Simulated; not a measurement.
LuP under changes of volume

One of the cells (21.067 Å³/atom); the others are scaled copies at fixed shape and fractional positions:

```xyz
2
Lattice="0.0000 2.7619 2.7619 2.7619 0.0000 2.7619 2.7619 2.7619 0.0000" Properties=species:S:1:pos:R:3 pbc="T T T"
Lu    0.0000    0.0000    0.0000
P     2.7619    2.7619    2.7619
```

The cell comes from a database or a generator and needn't be the stable form of this composition.

```yaml
Program: an electronic-structure code
Functional: PBE
Potentials_or_basis: built-in PAW
Cutoff: "420 eV (not typed: the program's choice for these potentials)"
k_mesh: 8 × 8 × 8
Occupations: fermi-dirac, width 0.05 eV
Spin: no spin polarisation
```

```csv
volume (Å³/atom),energy over the lowest point (meV/atom),pressure (GPa)
19.803,23.94,6.3
20.224,10.42,4.0
20.646,2.62,2.0
21.067,0.00,0.1
21.488,?,?
21.910,8.50,-3.2
22.331,18.73,-4.6
```

**Question.** What does the run at 21.488 Å³/atom give?

**Answer.** Energy over the lowest point 2.11 meV/atom; pressure -1.6 GPa.

Worked out: A Birch-Murnaghan fit of order 3 (a polynomial in V^(-2/3)) to the other rows has its minimum at 21.08 Å³/atom with B0 = V·E''(V) = 89 GPa and B' = 3.9. It gives 2.11 meV/atom at 21.488 Å³/atom, against the run's 2.11, and -dE/dV = -1.6 GPa, against -1.6.

Energies are extrapolated to zero smearing.

Run times: 7 timed runs behind this (PBE single point; inputs of 2 atoms) took 1.3 to 2 s of wall time each (median 1.4 s), on one thread of Intel Xeon at 2.3 GHz. Launch command: `dft run input.yaml --threads 1 --pin off --max-ram 3584MiB --backend cpu --events-out ev --progress --plain --runs-dir out`. The hosts were shared, and the program was a development build.
